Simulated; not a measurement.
# BaAs2Pd2: properties at the relaxed cell

Aim: for BaAs2Pd2, relax it again with other functionals.

Program: an electronic-structure code. Level of theory: DFT PBE, scalar-relativistic, plane waves, PAW. These are calculated values, not measurements.

1 further run of the same task is left out (set aside as unsound or not needed).

### 1 The system as given

The structure is tetragonal, space group I4/mmm (No. 139). Conventional cell: a = 4.523 Å, b = 4.523 Å, c = 10.623 Å, α = 90.00°, β = 90.00°, γ = 90.00°. Ba (site symmetry 4/mmm) is surrounded by 10 As at 3.49 to 3.92 Å and 8 Pd at 3.49 Å. As (site symmetry 4mm) has 4 Pd at 2.59 Å and 1 As at 2.78 Å and 4 Ba at 3.49 Å as nearest neighbours. Around Pd (site symmetry -4m2) lie 4 As at 2.59 Å.

Coordinates:

```xyz
5
Lattice="-2.2613 2.2613 5.3115 2.2613 -2.2613 5.3115 2.2613 2.2613 -5.3115" Properties=species:S:1:pos:R:3 pbc="T T T"
Ba    0.0000    0.0000    0.0000
As    0.0000    0.0000    6.7011
As    0.0000    0.0000    3.9218
Pd    2.2613    0.0000    2.6557
Pd    0.0000    2.2613    2.6557
```

It goes back to an entry of the Materials Project.

This cell was relaxed beforehand with the same method: volume 21.73 Å³/atom, gap on the mesh none (metal).

### 2 Relaxing with PBEsol

Input file input.yaml:

```yaml
crystal:
  lattice:
    - [-2.2613265743, 2.2613265743, 5.3114928168]
    - [2.2613265743, -2.2613265743, 5.3114928168]
    - [2.2613265743, 2.2613265743, -5.3114928168]
  atoms:
    - { symbol: Ba, position: [0.0, 0.0, 0.0] }
    - { symbol: As, position: [0.6308158303, 0.6308158303, 0.0] }
    - { symbol: As, position: [0.3691841697, 0.3691841697, 0.0] }
    - { symbol: Pd, position: [0.25, 0.75, 0.5] }
    - { symbol: Pd, position: [0.75, 0.25, 0.5] }
basis:
  ecutwfc: 420
kpoints:
  mp_grid: { grid: [12, 12, 12] }
hamiltonian:
  xc: pbesol
scf:
  occupations: { method: gaussian, width: 0.1 }
output:
  forces: true
  stress: true
  eigenvalues: true
relax:
  adjacent_minimum: "off"
  f_tol: 0.005
  max_steps: 50
  cell: { stress_tol: 0.05 }
```

Launch:

```
dft run input.yaml --threads 2 --pin off --max-ram 5120MiB --backend cpu --events-out ev --progress --plain --runs-dir out
```

Standard output:

```text
Warning: RAYON_NUM_THREADS=2 ignored (pool sized by the plan → 2); use --threads N
Engine: dft, aarch64-unknown-linux-gnu
Pseudopotentials: kind: paw
Pseudopotential: Ba, paw, valence charge 10, recommended cutoff 420 eV (normal), Ba.paw
Pseudopotential: As, paw, valence charge 15, recommended cutoff 420 eV (normal), As.paw
Pseudopotential: Pd, paw, valence charge 18, recommended cutoff 420 eV (normal), Pd.paw
Functional definition: PBEsol
  exchange = pbesol_x
  correlation = pbesol_c
Crystal: 5 atoms, lattice volume = 108.643 Å³
Basis set: ecut = 420 eV, 2121 PW (Γ), exchange–correlation on 90×90×90 points (8 copies of the dense FFT grid, shifted against one another)
Bands: 46, of which v1, the nominal top of the filled ones, is band 38 counted from 1 (37 counted from 0)
Symmetry: 16 space group operations
Space group: I4/mmm (ITA 139), of the structure as read, at distance tolerance 4.8e-5 Å
k-points: 163 of 1728
Non-local potential: Ba, projectors of the file, l = 0: 3, l = 1: 2, l = 2: 2, l = 3: 2
Non-local potential: As, projectors of the file, l = 0: 2, l = 1: 2, l = 2: 3, l = 3: 1
Non-local potential: Pd, projectors of the file, l = 0: 2, l = 1: 2, l = 2: 2, l = 3: 1
PAW form: soft (Blöchl's): semilocal exchange-correlation on the pseudo side does not see the compensation charge
PAW frozen core: Ba, regenerated for the run's functional, and the local potential with it (the file was generated under x = pbe(κ = 0.804, μ = 0.2195149727645171), c = pbe(β = 0.06672455060314922))
PAW frozen core: As, regenerated for the run's functional, and the local potential with it (the file was generated under x = pbe(κ = 0.804, μ = 0.2195149727645171), c = pbe(β = 0.06672455060314922))
PAW frozen core: Pd, regenerated for the run's functional, and the local potential with it (the file was generated under x = pbe(κ = 0.804, μ = 0.2195149727645171), c = pbe(β = 0.06672455060314922))
PAW one-centre angular grid: Ba, 194 points (default); XC on 64 Gauss nodes
PAW one-centre angular grid: As, 590 points (default); XC on 64 Gauss nodes
PAW one-centre angular grid: Pd, 590 points (default); XC on 64 Gauss nodes
Initial density: superposition of atomic densities (neutral atoms: chi_scale 0, normalization atom), corrected by the library's trained network
Initial wavefunctions: pseudopotential atomic-orbital guess
Functional: x = pbesol(κ = 0.804, μ = 0.12345679012345678), c = pbesol(β = 0.046)
SCF iter   1: F=—  HF=-29305.814393 eV  |F-HF|=—  |Δ(HF+E_count)|=         —  Δρ=4.43e-3  dr2=2.12e-2  ethr=1.77e-3  ⟨swp⟩=7.6  Hψ=30641  notcnv=0  defer=47
preconditioner: auto → Kerker (q_TF=auto, 2.571 Å⁻¹)  [metal: Δε(μ)=0.002 eV  Ē_g=8.675 eV  σ=0.100 eV  W_gap=0.01  n_scr=32 (ndim 8)  ℏωp=22.0 eV  f_vac=0.002  D(μ)=2.29/eV (n_scr^D=10)]
SCF iter   2: F=—  HF=-29305.809430 eV  |F-HF|=—  |Δ(HF+E_count)|=   4.96e-3  Δρ=2.11e-3  dr2=6.66e-3  ethr=2.79e-5  ⟨swp⟩=2.0  Hψ=14703  notcnv=0  defer=78
SCF iter   3: F=—  HF=-29305.807904 eV  |F-HF|=—  |Δ(HF+E_count)|=   1.53e-3  Δρ=6.85e-4  dr2=1.20e-3  ethr=8.76e-6  ⟨swp⟩=2.0  Hψ=9657  notcnv=0  defer=78
SCF iter   4: F=—  HF=-29305.807658 eV  |F-HF|=—  |Δ(HF+E_count)|=   2.46e-4  Δρ=2.22e-4  dr2=1.15e-4  ethr=1.58e-6  ⟨swp⟩=2.0  Hψ=9960  notcnv=0  defer=78
SCF iter   5: F=—  HF=-29305.807620 eV  |F-HF|=—  |Δ(HF+E_count)|=   3.78e-5  Δρ=8.92e-5  dr2=1.27e-5  ethr=1.51e-7  ⟨swp⟩=2.0  Hψ=13182  notcnv=0  defer=78
SCF iter   6: F=—  HF=-29305.807684 eV  |F-HF|=—  |Δ(HF+E_count)|=   6.42e-5  Δρ=3.52e-5  dr2=1.94e-6  ethr=1.68e-8  ⟨swp⟩=2.0  Hψ=12124  notcnv=0  defer=78
SCF iter   7: F=—  HF=-29305.807684 eV  |F-HF|=—  |Δ(HF+E_count)|=   9.10e-8  Δρ=9.63e-6  dr2=3.29e-7  ethr=2.55e-9  ⟨swp⟩=2.2  Hψ=12634  notcnv=0  defer=78
SCF iter   8: F=-29305.807684 eV  HF=-29305.807684 eV  |F-HF|=2.59e-8  |Δ(HF+E_count)|=   6.56e-8  Δρ=2.85e-6  dr2=3.17e-8  ethr=1.32e-10  ⟨swp⟩=9.1  Hψ=34655  notcnv=0
SCF 1 converged in 8 iterations: F = -29305.807684 eV  dr2 = 3.17e-8
relax step   1: F+E_penalty+E_count = -29305.80768374 eV  Δ(F+E_penalty+E_count) = +0.000e0 eV  max|allowed force component| = 2.204e-1 eV/Å  Δτ_max = 0.0000 Å  P = -4.457 GPa  Ω = 108.643 Å³  (8 SCF iters, dr2 threshold 1.00e-7 eV, accepted)
Crystal: 5 atoms, lattice volume = 100.704 Å³
Basis set: ecut = 420 eV, 1993 PW (Γ), exchange–correlation on 90×90×90 points (8 copies of the dense FFT grid, shifted against one another)
Initial density: handed on by an earlier stage of this run
Initial wavefunctions: those handed on with the density
iter 1 solved again at ethr=7.29e-4 eV; its pass at ethr=3.10e-3 eV (dr2=5.54e-1 eV) is discarded
SCF iter   1: F=—  HF=-29305.979681 eV  |F-HF|=—  |Δ(HF+E_count)|=         —  Δρ=1.49e-2  dr2=5.59e-1  ethr=7.29e-4  ⟨swp⟩=1.6  Hψ=38949  notcnv=0
preconditioner: auto → Kerker (q_TF=auto, 2.603 Å⁻¹)  [metal: Δε(μ)=0.009 eV  Ē_g=8.939 eV  σ=0.100 eV  W_gap=0.05  n_scr=32 (ndim 8)  ℏωp=22.8 eV  f_vac=0.000  D(μ)=2.22/eV (n_scr^D=10)]
SCF iter   2: F=—  HF=-29305.913035 eV  |F-HF|=—  |Δ(HF+E_count)|=   6.66e-2  Δρ=7.07e-3  dr2=1.70e-1  ethr=7.29e-4  ⟨swp⟩=2.1  Hψ=10089  notcnv=0
SCF iter   3: F=—  HF=-29305.881827 eV  |F-HF|=—  |Δ(HF+E_count)|=   3.12e-2  Δρ=1.90e-3  dr2=1.70e-2  ethr=2.23e-4  ⟨swp⟩=2.1  Hψ=12224  notcnv=0
SCF iter   4: F=—  HF=-29305.877724 eV  |F-HF|=—  |Δ(HF+E_count)|=   4.10e-3  Δρ=5.77e-4  dr2=7.06e-4  ethr=2.24e-5  ⟨swp⟩=2.0  Hψ=10826  notcnv=0  defer=1
SCF iter   5: F=—  HF=-29305.877553 eV  |F-HF|=—  |Δ(HF+E_count)|=   1.71e-4  Δρ=1.48e-4  dr2=3.00e-5  ethr=9.30e-7  ⟨swp⟩=2.0  Hψ=12848  notcnv=0  defer=2
SCF iter   6: F=—  HF=-29305.877606 eV  |F-HF|=—  |Δ(HF+E_count)|=   5.33e-5  Δρ=5.51e-5  dr2=4.63e-6  ethr=3.95e-8  ⟨swp⟩=2.0  Hψ=12894  notcnv=0  defer=2
SCF iter   7: F=-29305.877598 eV  HF=-29305.877598 eV  |F-HF|=5.40e-8  |Δ(HF+E_count)|=   7.39e-6  Δρ=2.16e-5  dr2=3.92e-7  ethr=6.58e-10  ⟨swp⟩=7.3  Hψ=43284  notcnv=0
SCF 2 converged in 7 iterations: F = -29305.877598 eV  dr2 = 3.92e-7
relax step   2: F+E_penalty+E_count = -29305.87759844 eV  Δ(F+E_penalty+E_count) = -6.991e-2 eV  max|allowed force component| = 1.135e-1 eV/Å  Δτ_max = 0.0164 Å  P = +2.074 GPa  Ω = 100.704 Å³  energy of the carried Pulay correction = +1.124e-3 eV  (7 SCF iters, dr2 threshold 5.00e-7 eV, accepted)
Crystal: 5 atoms, lattice volume = 103.073 Å³
Basis set: ecut = 420 eV, 2025 PW (Γ), exchange–correlation on 90×90×90 points (8 copies of the dense FFT grid, shifted against one another)
iter 1 solved again at ethr=7.01e-5 eV; its pass at ethr=3.10e-3 eV (dr2=5.33e-2 eV) is discarded
SCF iter   1: F=—  HF=-29305.901105 eV  |F-HF|=—  |Δ(HF+E_count)|=         —  Δρ=4.54e-3  dr2=5.37e-2  ethr=7.01e-5  ⟨swp⟩=1.8  Hψ=37207  notcnv=0
preconditioner: auto → Kerker (q_TF=auto, 2.593 Å⁻¹)  [metal: Δε(μ)=0.007 eV  Ē_g=9.006 eV  σ=0.100 eV  W_gap=0.04  n_scr=32 (ndim 8)  ℏωp=22.5 eV  f_vac=0.000  D(μ)=2.25/eV (n_scr^D=10)]
SCF iter   2: F=—  HF=-29305.894413 eV  |F-HF|=—  |Δ(HF+E_count)|=   6.69e-3  Δρ=2.18e-3  dr2=1.70e-2  ethr=7.01e-5  ⟨swp⟩=1.3  Hψ=7563  notcnv=0
SCF iter   3: F=—  HF=-29305.891149 eV  |F-HF|=—  |Δ(HF+E_count)|=   3.26e-3  Δρ=5.90e-4  dr2=1.73e-3  ethr=2.23e-5  ⟨swp⟩=1.9  Hψ=9992  notcnv=0
SCF iter   4: F=—  HF=-29305.890741 eV  |F-HF|=—  |Δ(HF+E_count)|=   4.09e-4  Δρ=2.00e-4  dr2=8.87e-5  ethr=2.27e-6  ⟨swp⟩=2.0  Hψ=11421  notcnv=0
SCF iter   5: F=—  HF=-29305.890780 eV  |F-HF|=—  |Δ(HF+E_count)|=   3.97e-5  Δρ=5.78e-5  dr2=5.70e-6  ethr=1.17e-7  ⟨swp⟩=2.0  Hψ=13375  notcnv=0
SCF iter   6: F=—  HF=-29305.890776 eV  |F-HF|=—  |Δ(HF+E_count)|=   4.41e-6  Δρ=3.00e-5  dr2=1.27e-6  ethr=7.50e-9  ⟨swp⟩=2.0  Hψ=12913  notcnv=0
SCF iter   7: F=-29305.890775 eV  HF=-29305.890775 eV  |F-HF|=2.85e-8  |Δ(HF+E_count)|=   3.91e-7  Δρ=8.20e-6  dr2=9.16e-8  ethr=6.58e-10  ⟨swp⟩=7.4  Hψ=34905  notcnv=0
SCF 3 converged in 7 iterations: F = -29305.890775 eV  dr2 = 9.16e-8
relax step   3: F+E_penalty+E_count = -29305.89077547 eV  Δ(F+E_penalty+E_count) = -1.318e-2 eV  max|allowed force component| = 2.654e-3 eV/Å  Δτ_max = 0.0052 Å  P = -0.202 GPa  Ω = 103.073 Å³  energy of the carried Pulay correction = +7.795e-4 eV  (7 SCF iters, dr2 threshold 5.00e-7 eV, accepted)
[... 11 lines left out ...]
relax step   4: F+E_penalty+E_count = -29305.89101306 eV  Δ(F+E_penalty+E_count) = -2.376e-4 eV  max|allowed force component| = 9.382e-3 eV/Å  Δτ_max = 0.0010 Å  P = -0.010 GPa  Ω = 102.838 Å³  energy of the carried Pulay correction = +8.133e-4 eV  (6 SCF iters, dr2 threshold 1.79e-7 eV, accepted)
[... 11 lines left out ...]
relax step   5: F+E_penalty+E_count = -29305.89105800 eV  Δ(F+E_penalty+E_count) = -4.493e-5 eV  max|allowed force component| = 5.808e-3 eV/Å  Δτ_max = 0.0010 Å  P = +0.018 GPa  Ω = 102.780 Å³  energy of the carried Pulay correction = +8.217e-4 eV  (6 SCF iters, dr2 threshold 9.67e-9 eV, accepted)
[... 11 lines left out ...]
relax step   6: F+E_penalty+E_count = -29305.89106763 eV  Δ(F+E_penalty+E_count) = -9.635e-6 eV  max|allowed force component| = 1.349e-4 eV/Å  Δτ_max = 0.0008 Å  P = +0.000 GPa  Ω = 102.777 Å³  energy of the carried Pulay correction = +8.220e-4 eV  (6 SCF iters, dr2 threshold 2.11e-9 eV, accepted)
Initial wavefunctions: pseudopotential atomic-orbital guess (no wavefunctions were taken with the density)
iter 1 solved again at ethr=1.11e-6 eV; its pass at ethr=3.10e-3 eV (dr2=8.44e-4 eV) is discarded
SCF iter   1: F=—  HF=-29305.890064 eV  |F-HF|=—  |Δ(HF+E_count)|=         —  Δρ=6.82e-5  dr2=8.71e-7  ethr=1.11e-6  ⟨swp⟩=3.0  Hψ=48295  notcnv=0
eigensolver tolerance schedule: the retry pair's looser diagonalisation over-reported the residual by 967.98 of it (diagonalisation noise at 0.53 of the residual, at the tolerance the schedule requests for it); recorded, not acted on — ethr = c·dr2/N_el stays at c = 1.0e-1
SCF iter   2: F=—  HF=-29305.890126 eV  |F-HF|=—  |Δ(HF+E_count)|=   6.16e-5  Δρ=3.62e-5  dr2=3.37e-7  ethr=1.15e-9  ⟨swp⟩=3.4  Hψ=14523  notcnv=0
SCF iter   3: F=—  HF=-29305.890126 eV  |F-HF|=—  |Δ(HF+E_count)|=   6.90e-8  Δρ=1.18e-5  dr2=5.34e-8  ethr=4.44e-10  ⟨swp⟩=2.6  Hψ=13728  notcnv=0
SCF iter   4: F=—  HF=-29305.890126 eV  |F-HF|=—  |Δ(HF+E_count)|=   5.98e-9  Δρ=1.83e-6  dr2=2.77e-9  ethr=7.02e-11  ⟨swp⟩=2.0  Hψ=12005  notcnv=0
SCF iter   5: F=—  HF=-29305.890126 eV  |F-HF|=—  |Δ(HF+E_count)|=   1.07e-9  Δρ=7.72e-7  dr2=6.50e-10  ethr=3.65e-12  ⟨swp⟩=2.0  Hψ=11933  notcnv=0
SCF iter   6: F=-29305.890126 eV  HF=-29305.890126 eV  |F-HF|=2.91e-11  |Δ(HF+E_count)|=  2.04e-10  Δρ=1.15e-7  dr2=3.55e-11  ethr=1.00e-12  ⟨swp⟩=4.4  Hψ=33960  notcnv=0
SCF 7 converged in 6 iterations: F = -29305.890126 eV  dr2 = 3.55e-11
relax step   7: F+E_penalty+E_count = -29305.89012620 eV  Δ(F+E_penalty+E_count) = +9.414e-4 eV  max|allowed force component| = 2.224e-4 eV/Å  Δτ_max = 0.0000 Å  P = +0.007 GPa  Ω = 102.777 Å³  stress off target by 7.40e-3 GPa  SCF on the basis re-selected at this cell (its energy is not comparable with the rows above)  (6 SCF iters)
basis re-selected at this cell: Δ(F+E_penalty+E_count) = +9.414e-4 eV, ΔP = +0.007 GPa vs the last step (what re-selecting the basis moved, of the pressure what is left beyond the Pulay correction that the steps carried, after the strain that the cell walked since its last selection, with what the two solves' SCF thresholds leave and, on support functions, any second-order correction that the steps lacked; it is no measure of the basis error at this ecutwfc). This SCF's stress stands 7.40e-3 GPa from its target on what of the cell is left free (relax.cell.stress_tol is 5.00e-2 GPa) and its largest allowed force component is 2.22e-4 eV/Å (relax.f_tol is 5.00e-3 eV/Å): within both
SCF converged after 6 iterations
Free energy (F): -29305.890126 eV
Harris-Foulkes:  -29305.890126 eV  (|F-HF|=2.91e-11)
Internal energy: -29305.878797 eV  (E = F + TS)
E sigma→0 (E₀):  -29305.884461 eV
Entropy (-TS):   -0.011330 eV (-2.266 meV/atom)
Fermi energy:    13.933259 eV
--- Per-component energies (eV) ---
  E_band       = -854.948364
  E_kinetic    = 1408.343256
  E_local      = -9032.491964  (includes V_loc(G=0)·N_el)
  E_nonlocal   = -836.760480
  E_hartree    = 4282.751630
  E_xc         = -662.116027
  E_vxc        = -719.909188  (∫ρ·V_xc dr)
  E_paw        = -16099.647304  (= ΣΔE_a)
  E_vpaw       = -239.634007  (= ΣTr[D̂ρ^β])
  E_aug_tail   = 0.000415  (compensation charges beyond the density's cutoff)
  E_ewald      = -8368.647661
  E_core_change = 2.689339  (= ΣΔE_core)
  E_smearing   = -0.011330  (= −TS)
  E_closure    = 0.000000  (closes the sum)
  Σ components = -29305.890126   (vs F -29305.890126, Δ=0.00e0)
--- Forces (eV/Å), atoms counted from 1 ---
  atom   1  Ba    -0.00000000    -0.00000000     0.00000000
  atom   2  As     0.00000000     0.00000000    -0.00022244
  atom   3  As    -0.00000000     0.00000000     0.00022244
  atom   4  Pd    -0.00000000     0.00000000     0.00000000
  atom   5  Pd     0.00000000    -0.00000000     0.00000000
  max |Σ_I F_I| component: 1.13e-17 eV/Å
--- Stress (GPa, compression-positive) ---
        0.007244       0.000000      -0.000000
        0.000000       0.007244       0.000000
       -0.000000      -0.000000       0.007396
  P = ⅓ Tr σ = 0.0073 GPa (0.073 kbar)
--- Band table (eV; the first three rows and the last of 163) ---
  k-point 0: bands = ["-70.4763", "-70.4705", "-36.2724", "-36.2724", "-36.2627", "-36.2532", "-36.2250", "-36.2250", "-21.9248", "-21.8895", "-21.8895", "-21.8759", "-21.8743", "-21.8743", "-21.8180", "-21.8176", "-21.8135", "-21.8111", "-13.1363", "1.3727", "1.5168", "1.5755", "1.5755", "3.6140", "7.9042", "9.4444", "9.4444", "9.8696", "10.5545", "10.5545", "10.6924", "11.4162", "11.7226", "11.7563", "12.3495", "12.3495", "12.5846", "14.4177", "14.6627", "14.6627", "16.6175", "17.2974", "18.0000", "18.1581", "18.6980", "20.2821"]
  k-point 1: bands = ["-70.4761", "-70.4707", "-36.2728", "-36.2690", "-36.2624", "-36.2535", "-36.2286", "-36.2247", "-21.9248", "-21.8897", "-21.8896", "-21.8759", "-21.8744", "-21.8743", "-21.8179", "-21.8175", "-21.8135", "-21.8111", "-13.1333", "1.1657", "1.3864", "1.5540", "1.9886", "3.6006", "8.0030", "9.2693", "9.4975", "9.9693", "10.2879", "10.4459", "11.0114", "11.3794", "11.6419", "11.7205", "11.9161", "12.3871", "12.8666", "13.9842", "14.2946", "15.3380", "16.9193", "17.6841", "17.7640", "18.4710", "18.8424", "19.3301"]
  k-point 2: bands = ["-70.4755", "-70.4712", "-36.2738", "-36.2614", "-36.2595", "-36.2544", "-36.2383", "-36.2239", "-21.9248", "-21.8900", "-21.8897", "-21.8759", "-21.8746", "-21.8744", "-21.8179", "-21.8173", "-21.8134", "-21.8112", "-13.1251", "0.9113", "1.4201", "1.4960", "2.3913", "3.5723", "8.1998", "9.0178", "9.6433", "10.0543", "10.0852", "10.1621", "11.3006", "11.3150", "11.4497", "11.5146", "11.5991", "12.4814", "13.0285", "13.6498", "13.8200", "16.3402", "17.1472", "17.4172", "18.0567", "18.6678", "18.7099", "19.6219"]
  k-point 162: bands = ["-70.4763", "-70.4705", "-36.2724", "-36.2724", "-36.2628", "-36.2532", "-36.2250", "-36.2250", "-21.9248", "-21.8897", "-21.8897", "-21.8759", "-21.8741", "-21.8741", "-21.8192", "-21.8164", "-21.8127", "-21.8119", "-13.1323", "0.8500", "1.5868", "1.5868", "2.0925", "3.4544", "8.4062", "9.3252", "9.3252", "9.8884", "10.0519", "10.2684", "10.2684", "10.9865", "11.7239", "12.5845", "12.7102", "12.7102", "14.0913", "14.5122", "15.0290", "16.1783", "16.1783", "16.6527", "17.8628", "18.0160", "18.7423", "18.7423"]
--- Relaxed structure (6 steps of the walk, 6 accepted, 1 SCFs on fresh bases) ---
  F+E_penalty+E_count = -29305.89012620 eV   max|allowed force component| = 2.224e-4 eV/Å   (the final SCF, on the basis selected at the relaxed cell)
  cell:  # Å, volume = 102.7775 Å³
    - [-2.2213243685773487, 2.2213243685773487, 5.207317689310555]
    - [2.2213243685773487, -2.2213243685773487, 5.207317689310555]
    - [2.2213243685773487, 2.2213243685773487, -5.207317689310555]
  atoms:
    - { symbol: Ba, position: [4.082476282585608e-21, 4.082476282585555e-21, -3.6263000154564967e-35] }
    - { symbol: As, position: [0.629491309373027, 0.629491309373027, -5.100067744252998e-36] }
    - { symbol: As, position: [0.370508690626973, 0.370508690626973, -3.213257496305883e-37] }
    - { symbol: Pd, position: [0.25, 0.75, 0.5] }
    - { symbol: Pd, position: [0.75, 0.25, 0.5] }
```

It took 2.7 min on 2 threads of Arm Neoverse V1, shared host; peak memory 0.89 GiB.

Step by step:

| step | energy from step 1 (eV/cell) | largest force component (eV/Å) | pressure (GPa) | volume (Å³) |
| --- | --- | --- | --- | --- |
| 1 | 0.0000 | 0.2204 | -4.46 | 108.64 |
| 2 | -0.0699 | 0.1135 | 2.07 | 100.70 |
| 3 | -0.0831 | 0.0027 | -0.20 | 103.07 |
| 4 | -0.0833 | 0.0094 | -0.01 | 102.84 |
| 5 | -0.0834 | 0.0058 | 0.02 | 102.78 |
| 6 | -0.0834 | 0.0001 | 0.00 | 102.78 |
| 7 | -0.0824 | 0.0002 | 0.01 | 102.78 |

Step 1 is the start. Step 7 repeats the geometry before it on a plane-wave basis chosen anew for that cell, so its energy need not be comparable with the rows above.

Lengths and angles in the start's conventional setting:

|  | before | after | change |
| --- | --- | --- | --- |
| a (Å) | 4.523 | 4.443 | -1.8 % |
| b (Å) | 4.523 | 4.443 | -1.8 % |
| c (Å) | 10.623 | 10.415 | -2.0 % |
| volume (Å³/atom) | 21.73 | 20.56 | -5.4 % |
| shortest distance (Å) | 2.592 | 2.551 | -1.6 % |
| space group (0.01 Å) | I4/mmm | I4/mmm | same |

The run keeps the 16 symmetry operations of the start, so it could not have lowered the symmetry.

[end of part 1 of 3]
